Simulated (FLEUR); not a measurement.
# HfS2 (P-3m1) in FLEUR: further runs, part 2 of 2

FLEUR MaX-R8.1 (patched build s14).

**3. Band structure, LDA (Perdew-Zunger)**

Changes to inp.xml since step 2:

```diff
@@ -6,8 +6,8 @@
    <calculationSetup>
-      <cutoffs Kmax="4.32" Gmax="13.4" GmaxXC="13.4" numbands="150"/>
+      <cutoffs Kmax="4.32" Gmax="13.4" GmaxXC="13.4" numbands="0"/>
       <scfLoop itmax="60" minDistance="0.00001" maxIterBroyd="15" imix="Anderson" alpha="0.05" precondParam="0.0" spinf="2.0"/>
       <coreElectrons ctail="T" frcor="F" kcrel="0" coretail_lmax="0"/>
-      <xcFunctional name="vwn" relativisticCorrections="F"/>
+      <xcFunctional name="pz" relativisticCorrections="F"/>
       <magnetism jspins="1"/>
-      <soc l_soc="T" theta="0.0" phi="0.0" spav="F"/>
+      <soc l_soc="F" theta="0.0" phi="0.0" spav="F"/>
       <expertModes spex="0" secvar="F"/>
```

The input, crystal.txt:

```
HfS2
&input cartesian=F /
3.6396641800  0.0000000000  0.0000000000
-1.8198320900  3.1520416411  0.0000000000
0.0000000000  0.0000000000  6.0555624700
1.8897261246
1.0 1.0 1.0

3
72 0.0000000000  0.0000000000  0.0000000000
16 0.3333333333  0.6666666667  0.2360479500
16 0.6666666667  0.3333333333  0.7639520500

&kpt div1=8 div2=8 div3=5 gamma=T /
```

Changes to inp.xml (bands) since step 2:

```diff
@@ -6,8 +6,8 @@
    <calculationSetup>
-      <cutoffs Kmax="4.32" Gmax="13.4" GmaxXC="13.4" numbands="150"/>
+      <cutoffs Kmax="4.32" Gmax="13.4" GmaxXC="13.4" numbands="0"/>
       <scfLoop itmax="60" minDistance="0.00001" maxIterBroyd="15" imix="Anderson" alpha="0.05" precondParam="0.0" spinf="2.0"/>
       <coreElectrons ctail="T" frcor="F" kcrel="0" coretail_lmax="0"/>
-      <xcFunctional name="vwn" relativisticCorrections="F"/>
+      <xcFunctional name="pz" relativisticCorrections="F"/>
       <magnetism jspins="1"/>
-      <soc l_soc="T" theta="0.0" phi="0.0" spav="F"/>
+      <soc l_soc="F" theta="0.0" phi="0.0" spav="F"/>
       <expertModes spex="0" secvar="F"/>
```

Potentials or basis: all-electron, FLAPW.

Started as:

```bash
inpgen -f crystal.txt -profile fastHighL
# inp.xml edited to the form shown
fleur
fleur   # second run, on inp.xml (bands)
```

Wall time 2.2 min (1 thread of Intel Xeon Platinum 8259CL at 2.50GHz (Skylake/Cascade Lake), shared host); peak memory 0.07 GiB.

It converged, with:

| Quantity | Value |
| --- | --- |
| Free energy | -432252.9581 eV |
| Band gap on the k mesh | 1.04 eV, indirect (least direct gap 1.76 eV) |
| Band gap along the path | 1.02 eV, indirect (least direct gap 1.82 eV) |
| Valence electrons inside the program's atomic spheres | Hf 23.89; S 3.41 (radii Hf 2.59, S 1.85 bohr) |

Levels at the corners of the path, in eV from the valence-band top:
| point | band 15 | band 16 | band 17 | band 18 | band 19 | band 20 | band 21 | band 22 | band 23 | band 24 |
| --- | --- | --- | --- | --- | --- | --- | --- | --- | --- | --- |
| Γ | -2.80 | -2.80 | -0.06 | -0.03 | -0.03 | 1.85 | 1.85 | 2.52 | 5.18 | 5.49 |
| M | -2.88 | -2.48 | -2.45 | -1.79 | -1.24 | 1.17 | 3.88 | 3.88 | 6.14 | 6.38 |
| K | -3.51 | -3.51 | -2.06 | -2.06 | -1.65 | 2.43 | 3.60 | 3.60 | 5.57 | 5.57 |
| Γ | -2.80 | -2.80 | -0.06 | -0.03 | -0.03 | 1.85 | 1.85 | 2.52 | 5.18 | 5.49 |
| A | -2.77 | -2.77 | -1.68 | -0.12 | -0.12 | 1.82 | 1.82 | 2.78 | 5.81 | 5.81 |
| L | -3.36 | -2.59 | -2.33 | -1.06 | -0.90 | 1.02 | 3.87 | 3.92 | 5.63 | 5.93 |
| H | -3.66 | -3.66 | -2.07 | -1.78 | -1.78 | 2.60 | 3.29 | 3.29 | 6.11 | 6.11 |
| A | -2.77 | -2.77 | -1.68 | -0.12 | -0.12 | 1.82 | 1.82 | 2.78 | 5.81 | 5.81 |
| L | -3.36 | -2.59 | -2.33 | -1.06 | -0.90 | 1.02 | 3.87 | 3.92 | 5.63 | 5.93 |
| M | -2.88 | -2.48 | -2.45 | -1.79 | -1.24 | 1.17 | 3.88 | 3.88 | 6.14 | 6.38 |
| K | -3.51 | -3.51 | -2.06 | -2.06 | -1.65 | 2.43 | 3.60 | 3.60 | 5.57 | 5.57 |
| H | -3.66 | -3.66 | -2.07 | -1.78 | -1.78 | 2.60 | 3.29 | 3.29 | 6.11 | 6.11 |

Core levels (eV from the Fermi level):
| atom | levels |
| --- | --- |
| 1 Hf | 1s1/2 -65140.7, 2s1/2 -11130.4, 2p1/2 -10633.2, 2p3/2 -9442.5, 3s1/2 -2531.6, 3p1/2 -2310.8, 3p3/2 -2055.7, 4s1/2 -505.4, 3d3/2 -1680.9, 3d5/2 -1625.2, 4p1/2 -414.9, 4p3/2 -356.3, 4d3/2 -207.5, 4d5/2 -196.7 |
| 2 S | 1s1/2 -2389.4, 2s1/2 -203.4, 2p1/2 -149.9, 2p3/2 -148.7 |
| 3 S | 1s1/2 -2389.4, 2s1/2 -203.4, 2p1/2 -149.9, 2p3/2 -148.7 |

Caveat: spin-orbit coupling is left out, which moves the levels of the heavy elements.

**4. Equation of state, LDA (Perdew-Zunger), 21.77 Å³/atom (volume scaled by 0.94)**

Changes to inp.xml since step 3:

```diff
@@ -6,3 +6,3 @@
    <calculationSetup>
-      <cutoffs Kmax="4.32" Gmax="13.4" GmaxXC="13.4" numbands="0"/>
+      <cutoffs Kmax="4.44" Gmax="13.8" GmaxXC="13.8" numbands="0"/>
       <scfLoop itmax="60" minDistance="0.00001" maxIterBroyd="15" imix="Anderson" alpha="0.05" precondParam="0.0" spinf="2.0"/>
@@ -24,3 +24,3 @@
       <xi:include xmlns:xi="http://www.w3.org/2001/XInclude" href="sym.xml"> </xi:include>
-      <bulkLattice scale="1.0">
+      <bulkLattice scale="0.9795861087">
          <bravaisMatrix>
@@ -34,3 +34,3 @@
       <species name="Hafnium (Hf)" element="Hf" atomicNumber="72">
-         <mtSphere radius="2.59" gridPoints="857" logIncrement="0.016"/>
+         <mtSphere radius="2.52" gridPoints="857" logIncrement="0.016"/>
          <atomicCutoffs lmax="10" lnonsphr="8"/>
@@ -49,3 +49,3 @@
       <species name="Sulfur (S)" element="S" atomicNumber="16">
-         <mtSphere radius="1.85" gridPoints="613" logIncrement="0.019"/>
+         <mtSphere radius="1.8" gridPoints="613" logIncrement="0.019"/>
          <atomicCutoffs lmax="7" lnonsphr="5"/>
```

Started as:

```bash
inpgen -f crystal.txt -profile fastHighL
# inp.xml edited to the form shown
fleur
```

Run time: 2 min. Hardware: 1 thread of Intel Xeon Platinum 8259CL at 2.50GHz (Skylake/Cascade Lake), shared host; peak memory 0.09 GiB.

It converged, with:

```yaml
Free_energy: -432252.9806 eV
Band_gap_on_the_k_mesh: 0.97 eV, indirect (least direct gap 1.72 eV)
Valence_electrons_inside_the_program's_atomic_spheres: Hf 23.82; S 3.25 (radii Hf 2.52, S 1.8 bohr)
```

Caveat: the plane-wave cutoff is short for the semicore states, which can make moduli rough; spin-orbit coupling is left out, which moves the levels of the heavy elements; an odd mesh through Γ misses points on the zone boundary, where band edges often lie.

**5. Equation of state, LDA (Perdew-Zunger), 22.23 Å³/atom (volume scaled by 0.96)**

Changes to inp.xml since step 4:

```diff
@@ -24,3 +24,3 @@
       <xi:include xmlns:xi="http://www.w3.org/2001/XInclude" href="sym.xml"> </xi:include>
-      <bulkLattice scale="0.9795861087">
+      <bulkLattice scale="0.9864848297">
          <bravaisMatrix>
```

Started as:

```bash
inpgen -f crystal.txt -profile fastHighL
# inp.xml edited to the form shown
fleur
```

Wall time 2.1 min (1 thread of Intel Xeon Platinum 8259CL at 2.50GHz (Skylake/Cascade Lake), shared host); peak memory 0.09 GiB.

Results (log left out):

| Quantity | Value |
| --- | --- |
| Free energy | -432252.9910 eV |
| Band gap on the k mesh | 0.99 eV, indirect (least direct gap 1.73 eV) |
| Valence electrons inside the program's atomic spheres | Hf 23.77; S 3.24 (radii Hf 2.52, S 1.8 bohr) |

Caveat: the plane-wave cutoff is short for the semicore states, which can make moduli rough; spin-orbit coupling is left out, which moves the levels of the heavy elements; an odd mesh through Γ misses points on the zone boundary, where band edges often lie.

**6. Equation of state, LDA (Perdew-Zunger), 23.16 Å³/atom**

Changes to inp.xml since step 5:

```diff
@@ -24,3 +24,3 @@
       <xi:include xmlns:xi="http://www.w3.org/2001/XInclude" href="sym.xml"> </xi:include>
-      <bulkLattice scale="0.9864848297">
+      <bulkLattice scale="1.0000000000">
          <bravaisMatrix>
```

Potentials or basis: all-electron, FLAPW.

Started as:

```bash
inpgen -f crystal.txt -profile fastHighL
# inp.xml edited to the form shown
fleur
```

Wall time 2.3 min (1 thread of Intel Xeon Platinum 8259CL at 2.50GHz (Skylake/Cascade Lake), shared host); peak memory 0.09 GiB.

The run converged. Its results:

```
Free energy                                           : -432252.9578 eV
Band gap on the k mesh                                : 1.04 eV, indirect (least direct gap 1.76 eV)
Valence electrons inside the program's atomic spheres : Hf 23.69; S 3.23 (radii Hf 2.52, S 1.8 bohr)
```

Caveat: the plane-wave cutoff is short for the semicore states, which can make moduli rough; spin-orbit coupling is left out, which moves the levels of the heavy elements; an odd mesh through Γ misses points on the zone boundary, where band edges often lie.

**7. Equation of state, LDA (Perdew-Zunger), 24.08 Å³/atom (volume scaled by 1.04)**

Changes to inp.xml since step 6:

```diff
@@ -24,3 +24,3 @@
       <xi:include xmlns:xi="http://www.w3.org/2001/XInclude" href="sym.xml"> </xi:include>
-      <bulkLattice scale="1.0000000000">
+      <bulkLattice scale="1.0131594038">
          <bravaisMatrix>
```

Started as:

```bash
inpgen -f crystal.txt -profile fastHighL
# inp.xml edited to the form shown
fleur
```

Wall time 2.4 min (1 thread of Intel Xeon Platinum 8259CL at 2.50GHz (Skylake/Cascade Lake), shared host); peak memory 0.09 GiB.

Results (log left out):

| Quantity | Value |
| --- | --- |
| Free energy | -432252.8640 eV |
| Band gap on the k mesh | 1.08 eV, indirect (least direct gap 1.77 eV) |
| Valence electrons inside the program's atomic spheres | Hf 23.62; S 3.21 (radii Hf 2.52, S 1.8 bohr) |

Caveat: the plane-wave cutoff is short for the semicore states, which can make moduli rough; spin-orbit coupling is left out, which moves the levels of the heavy elements; an odd mesh through Γ misses points on the zone boundary, where band edges often lie.

**8. Equation of state, LDA (Perdew-Zunger), 24.55 Å³/atom (volume scaled by 1.06)**

Changes to inp.xml since step 7:

```diff
@@ -24,3 +24,3 @@
       <xi:include xmlns:xi="http://www.w3.org/2001/XInclude" href="sym.xml"> </xi:include>
-      <bulkLattice scale="1.0131594038">
+      <bulkLattice scale="1.0196128224">
          <bravaisMatrix>
```

Started as:

```bash
inpgen -f crystal.txt -profile fastHighL
# inp.xml edited to the form shown
fleur
```

It took 2.9 min on 1 thread of Intel Xeon Platinum 8259CL at 2.50GHz (Skylake/Cascade Lake), shared host; peak memory 0.09 GiB.

It converged, with:

* Free energy: -432252.7980 eV
* Band gap on the k mesh: 1.10 eV, indirect (least direct gap 1.77 eV)
* Valence electrons inside the program's atomic spheres: Hf 23.58; S 3.20 (radii Hf 2.52, S 1.8 bohr)

Caveat: the plane-wave cutoff is short for the semicore states, which can make moduli rough; spin-orbit coupling is left out, which moves the levels of the heavy elements; an odd mesh through Γ misses points on the zone boundary, where band edges often lie.

**9. Equation of state, LDA (Perdew-Zunger)**

Potentials or basis: all-electron, FLAPW.

This step only gathers the single runs of the series.

What came out:

```yaml
Equilibrium_volume: 22.25 Å³/atom
Bulk_modulus_at_fixed_shape_and_positions: 103 GPa
```

Energy against volume, from the lowest point:
| volume (Å³/atom) | energy (meV/atom) |
| --- | --- |
| 21.768 | 3.48 |
| 22.231 | 0.00 |
| 23.157 | 11.08 |
| 24.084 | 42.36 |
| 24.547 | 64.34 |

Caveat: the plane-wave cutoff is short for the semicore states, which can make moduli rough; the cell was scaled at fixed shape and fractional positions, which overstates the stiffness of a crystal with free parameters, most of all of layers and chains.

**10. Overview**

| task | level | spin | k mesh | gmax | muffin-tin radii | max iterations | mixing factor | mixer | kmax | gap on the mesh (eV) |
| --- | --- | --- | --- | --- | --- | --- | --- | --- | --- | --- |
| band structure | LDA | SOC, no magnetisation | 6 × 6 × 4 | 13.4 1/bohr | Hf 2.59, S 1.85 bohr | 60 | 0.05 | Anderson | 4.32 1/bohr | 0.96 |
| band structure | LDA (Perdew-Zunger) | off | 8 × 8 × 5 | 13.4 1/bohr | Hf 2.59, S 1.85 bohr | 60 | 0.05 | Anderson | 4.32 1/bohr | 1.04 |
| equation of state | LDA (Perdew-Zunger) | off | 8 × 8 × 5 | 13.8 1/bohr | Hf 2.52, S 1.8 bohr | - | - | - | 4.44 1/bohr | - |

Alike in all rows: potentials or basis all-electron, FLAPW; cell as given; smearing fermi-dirac 0.05 eV.

Caveats: spin-orbit coupling is added in second variation on a limited number of bands (some runs); spin-orbit coupling is left out, which moves the levels of the heavy elements (some runs); the plane-wave cutoff is short for the semicore states, which can make moduli rough (some runs); the cell was scaled at fixed shape and fractional positions, which overstates the stiffness of a crystal with free parameters, most of all of layers and chains (some runs).

Compare energies only between runs with the same functional and basis.

**11. Against experiment**

Step 2. Measured gap of HfS2: 1.96 eV (indirect; quoted in “Stress-Tuned Optical Transitions in Layered 1T-MX2 (M=Hf, Zr, Sn; X=S, Se) Crystals”, 2022, pmc:9565717). This calculation gives 0.96 eV (-1.00 eV). So large a miss can be the level of theory's own, or it may mean another phase, state or a wrong row. The value is that of LDA, without temperature or zero-point motion. Semilocal functionals fall short of measured gaps as a rule. The cell is a database's relaxed one, not the measured one, which moves gaps too.

Step 3. Against the measured gap of HfS2, 1.96 eV (indirect; quoted in “Stress-Tuned Optical Transitions in Layered 1T-MX2 (M=Hf, Zr, Sn; X=S, Se) Crystals”, 2022, pmc:9565717), the calculated 1.02 eV is off by -0.94 eV. Spin-orbit coupling on Hf is left out. The value is that of LDA (Perdew-Zunger), without temperature or zero-point motion. The cell is a database's relaxed one, not the measured one, which moves gaps too.
